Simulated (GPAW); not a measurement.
**Ta2CN: changing the Hubbard U on Ta d**

```cif
data_structure
_symmetry_space_group_name_H-M 'P4/mmm'
_symmetry_Int_Tables_number 123
_cell_length_a 3.1468
_cell_length_b 3.1468
_cell_length_c 4.4577
_cell_angle_alpha 90.000
_cell_angle_beta 90.000
_cell_angle_gamma 90.000
_cell_volume 44.14
loop_
_atom_site_label
_atom_site_type_symbol
_atom_site_symmetry_multiplicity
_atom_site_Wyckoff_symbol
_atom_site_fract_x
_atom_site_fract_y
_atom_site_fract_z
_atom_site_occupancy
Ta1 Ta 1 d 0.50000 0.50000 0.50000 1
Ta2 Ta 1 a 0.00000 0.00000 0.00000 1
N1 N 1 c 0.50000 0.50000 0.00000 1
C1 C 1 b 0.00000 0.00000 0.50000 1
```

The cell comes from a database or a generator and needn't be the stable form of this composition.

Kept alike: task band structure; functional PBEsol; k mesh 7 × 7 × 5; occupations fermi-dirac, width 0.05 eV; no spin polarisation. Program: GPAW, PAW data sets generated for this functional, cutoff 800 eV. The mesh is that of the run's cell of 4 atoms. No spin-orbit coupling.

| run | pressure (GPa) |
| --- | --- |
| A | 13.34 |
| B | -9.76 |
| C | -7.46 |
| D | 6.45 |
| E | -5.03 |
| F | 0.35 |
| G | -2.43 |

Pressure is positive in compression; the values hold the error of the finite cutoff, so their zero can differ a little from the energy's minimum. U acts here on a shell without spin polarisation. For a metal such a mesh leaves the last digits unconverged. How U acts hangs on the program's projectors.

Q: The runs differ in the Hubbard U on Ta d alone: 0; 1; 2; 3; 4; 6; 8 eV. Which run is which?

A: Run A is 8 eV; run B is 0 eV; run C is 1 eV; run D is 6 eV; run E is 2 eV; run F is 4 eV; run G is 3 eV. The pressure rises from -9.76 to 13.34 GPa between 0 and 8 eV. U localises the shell and weakens its bonds, so the cell pushes outwards.

Wall-clock times with 4 atoms in the input: PBEsol band structure, 49 s; PBEsol+U band structure (6 runs), 47 to 55 s each. They ran on one thread of AMD EPYC 9R45 (Zen 5). This isn't a like-for-like benchmark. The hosts were shared with other jobs, which can slow a run.
